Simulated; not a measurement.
MnRh: the effect of functional

MnRh:

```
CELL_PARAMETERS angstrom
2.83343 0.00000 0.00000
0.00000 2.83343 0.00000
0.00000 0.00000 3.62982
ATOMIC_POSITIONS crystal
Rh 0.50000 0.50000 0.50000
Mn 0.00000 0.00000 0.00000
```

The cell isn't the ideal one: volume scaled by 1.06.

Alike in all runs:

```yaml
Program: an electronic-structure code
Task: single point
Potentials_or_basis: built-in PAW
k_mesh: 10 × 10 × 8
Occupations: fermi-dirac, width 0.05 eV
Spin: collinear spin, ferromagnetic start
Starting_moments: "[0.6, 4.0] μB"
```

| functional | cutoff | pressure (GPa) | moment (μB) |
| --- | --- | --- | --- |
| LDA | 420 eV (not typed: the program's choice for these potentials) | ? | ? |
| PBEsol | 420 eV (not typed: the program's choice for these potentials) | -15.4 | 3.61 |
| r2SCAN | 500 eV (not typed: the program's choice for these potentials) | -5.4 | 4.10 |

What does the run with functional LDA give?

Pressure -22.6 GPa; moment 3.44 μB.

Caveats: the PAW data sets come from PBE, with cores solved anew for the run's functional, which leaves a small shift of forces and pressure; the magnetic or orbital state may not be the lowest (some runs).

Wall time of the runs with 2 atoms in the input: LDA single point, 9.4 s; PBEsol single point, 12 s; r2SCAN single point, 31 s. They ran on one thread of Intel Xeon at 2.3 GHz. The times give a sense of scale, and aren't a controlled comparison. The hosts were shared with other jobs. The program was a development build.
